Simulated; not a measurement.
**CsBr: convergence with smearing width**

Input of the first run (smearing width 0.3 eV); the others differ in this setting and in those tied to it:

The input input.yaml:

```yaml
crystal:
  lattice:
    - [0.0, 3.6610350593, 3.6610350593]
    - [3.6610350593, 0.0, 3.6610350593]
    - [3.6610350593, 3.6610350593, 0.0]
  atoms:
    - { symbol: Cs, position: [0.0, 0.0, 0.0] }
    - { symbol: Br, position: [0.5, 0.5, 0.5] }
hamiltonian:
  xc: pbe
  pseudopotentials: { kind: nc, accuracy: standard }
kpoints:
  mp_grid: { grid: [5, 5, 5] }
scf:
  occupations: { method: gaussian, width: 0.3 }
output:
  forces: true
  stress: true
  eigenvalues: true
```

Potentials or basis: PseudoDojo standard (PBE files).

Run with:

```sh
$ dft run input.yaml --threads 2 --pin off --max-ram 5632MiB --backend cpu --events-out ev --progress --plain --runs-dir out
```

The cell comes from a database or a generator and needn't be the stable form of this composition.

Hardware: 2 threads of Arm Neoverse V1 (shared host).

```tsv
smearing width	energy less the tightest run, at zero smearing (meV/atom)	SCF cycles	CPU time (s)	peak memory (GiB)
0.3 eV	0.00	7	1.7	0.33
0.2 eV	0.00	7	1.7	0.33
0.15 eV	0.00	7	1.7	0.33
0.1 eV	0.00	7	1.8	0.33
0.05 eV	0.00	7	1.8	0.33
0.025 eV	0.00	7	1.8	0.33
0.01 eV	0.00	7	1.8	0.33
0.005 eV	0.00	7	1.8	0.33
```

Against the tightest run, the energy stays within 1 meV/atom from 0.3 eV on. The tightest run that finished is the yardstick and may itself not be fully converged.

Caveat, for the tightest run too: odd divisions of the mesh miss points on the zone boundary, where band edges often lie, so the gap on the mesh can be too wide; spin-orbit coupling is left out, which moves the levels of the heavy elements.
